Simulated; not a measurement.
Here is a calculation.

input.yaml

```yaml
crystal:
  lattice:
    - [2.577, 1.4878316437, 4.5943333333]
    - [-2.577, 1.4878316437, 4.5943333333]
    - [0.0, -2.9756632874, 4.5943333333]
  atoms:
    - { symbol: Ta, position: [0.4991, 0.4991, 0.4991] }
    - { symbol: Ta, position: [0.9991, 0.9991, 0.9991] }
    - { symbol: O, position: [0.1363, 0.77357, 0.38073] }
    - { symbol: O, position: [0.77357, 0.38073, 0.1363] }
    - { symbol: O, position: [0.38073, 0.1363, 0.77357] }
    - { symbol: O, position: [0.88073, 0.27357, 0.6363] }
    - { symbol: O, position: [0.6363, 0.88073, 0.27357] }
    - { symbol: O, position: [0.27357, 0.6363, 0.88073] }
    - { symbol: Li, position: [0.2192, 0.2192, 0.2192] }
    - { symbol: Li, position: [0.7192, 0.7192, 0.7192] }
hamiltonian:
  xc: blyp
  pseudopotentials: { kind: paw }
kpoints:
  mp_grid: { grid: [5, 5, 5] }
scf:
  occupations: { method: fermi_dirac, width: 0.05 }
output:
  forces: true
  stress: true
  eigenvalues: true
relax:
  f_tol: 0.01
  max_steps: 40
  cell: { stress_tol: 0.05 }
```

Potentials or basis: built-in PAW.

The run is started by

```sh
$ dft run input.yaml --threads 4 --pin off --max-ram 11264MiB --backend cpu --events-out ev --progress --plain --runs-dir out
```

Task: What does it give for the space group after relaxing (to 0.05 Å)?

Result: R3c (No. 161).

Task: What does it give for the band gap on the k mesh?

Result: 3.72 eV, indirect (least direct gap 3.73 eV).

Task: Predict the relaxed cell.

Result: a = 5.573 Å, b = 5.573 Å, c = 5.573 Å, α = 55.98°, β = 55.98°, γ = 55.98°.

Task: Estimate the relaxed volume.

Result: 11.10 Å³/atom.

Final structure:
```xyz
10
Lattice="2.6155 1.5101 4.6835 -2.6155 1.5101 4.6835 0.0000 -3.0202 4.6835" Properties=species:S:1:pos:R:3 pbc="T T T"
Ta    0.0000    0.0000    7.0147
Ta    0.0000    0.0000   14.0399
O    -1.6557    0.2244    6.0435
O     1.0221    1.3217    6.0435
O     0.6335   -1.5461    6.0435
O     1.5934   -0.1884    8.3852
O    -0.6335    1.4741    8.3852
O    -0.9599   -1.2857    8.3852
Li    0.0000    0.0000    3.0809
Li    0.0000    0.0000   10.1061
```

Caveat: odd divisions of the mesh miss points on the zone boundary, where band edges often lie, so the gap on the mesh can be too wide; the plane-wave basis is chosen anew once the cell has moved, so the energies of steps on either side of that aren't comparable; the pressure holds a Pulay correction of +0.8 GPa for the finite cutoff; spin-orbit coupling is left out, which moves the levels of the heavy elements; the PAW data sets come from PBE, with cores solved anew for the run's functional, which leaves a small shift of forces and pressure. A k mesh can miss the band edges.

Run time: the BLYP cell relaxation behind this (10 atoms in its input) took 34 s (wall time) on 4 threads of Arm Neoverse V1, with a peak memory of 0.46 GiB. The host was shared with other jobs. The program was a development build.
